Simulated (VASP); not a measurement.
CsAu:

```
CELL_PARAMETERS angstrom
4.25800 0.00000 0.00000
0.00000 4.25800 0.00000
0.00000 0.00000 4.25800
ATOMIC_POSITIONS crystal
Au 0.00000 0.00000 0.00000
Cs 0.50000 0.50000 0.50000
```

* Program: VASP 6.6.1
* Task: single point
* Functional: PBE
* Potentials or basis: VASP PAW PBE potentials, release 64 (Au, Cs_sv)
* Cutoff: 520 eV
* k mesh: 6 × 6 × 6
* Occupations: fermi-dirac, width 0.05 eV
* Spin: no spin polarisation

On this cell: pressure 1.0 GPa; largest force zero by symmetry; band gap on the k mesh 0.95 eV, indirect (least direct gap 1.55 eV).

The same run follows on a disturbed copy (atoms moved at random, drawn with an rms of 0.05 Å):

```xyz
2
Lattice="4.2580 0.0000 0.0000 0.0000 4.2580 0.0000 0.0000 0.0000 4.2580" Properties=species:S:1:pos:R:3 pbc="T T T"
Au   -0.0401   -0.0212    0.0146
Cs    2.1362    2.1537    2.0852
```

Task: What changes?

Result: The energy moves by +1.9 meV/atom; pressure 1.1 GPa; largest force 0.085 eV/Å; band gap on the k mesh 0.96 eV, indirect (least direct gap 1.56 eV).

Forces on the atoms (eV/Å):
```
Au   0.046  0.045 -0.057
Cs  -0.046 -0.045  0.057
```

Caveats: spin-orbit coupling is left out, which moves the levels of the heavy elements.

A k mesh can miss the band edges.

Cost: of two timed runs behind this (PBE single point; inputs of 2 atoms), the shorter took 12 s of wall time and the longer 44 s, on one MPI rank of AMD EPYC 9R45 (Zen 5). Launch command: `mpirun -np 1 vasp_std > vasp.out`. The hosts were shared with other jobs.
